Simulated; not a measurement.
Which form of KI under pressure?

Computed with DFT PBE, scalar-relativistic, plane waves, PAW. All cells share a 420 eV cutoff and Γ-centred k meshes spaced at most about 0.3 Å⁻¹ (2π included). No spin polarisation.

These are static total energies at zero pressure. All cells are relaxed at this level.

```csv
form,space group,conventional cell,V (Å³/atom),E over A (meV/atom)
A,Fm-3m (No. 225),a = 7.178 Å,46.23,0
B,Pm-3m (No. 221),a = 4.340 Å,40.87,70
```

Problem. Estimate the pressure at which B overtakes A in enthalpy, neglecting compression.

Solution. With H = E + PV and fixed volumes, the enthalpies cross at P = ΔE/(V_A − V) for a denser form of volume V). For B: 0.070 eV / 5.36 Å³ = 0.0131 eV/Å³ = 2.1 GPa. (1 eV/Å³ = 160.2 GPa.) The more open form is usually the softer one, so ΔV shrinks under load and the true crossing tends to lie higher; dense phases that weren't computed may step in before it.

Problem. How much more entropy per atom would B need to be favoured over A at 300 K and zero pressure?

Solution. ΔS = ΔE/T = 0.070 eV / 300 K, and with k_B = 8.617×10⁻⁵ eV/K that is 2.7 k_B per atom. Vibrational entropies of polymorphs differ by a few tenths of k_B per atom as a rule, so this is out of reach.

Origin: A, reached from a cell as deposited in COD, among other starts; B, reached from a Materials Project cell, among other starts. Spin–orbit coupling, which can matter for I, is left out.
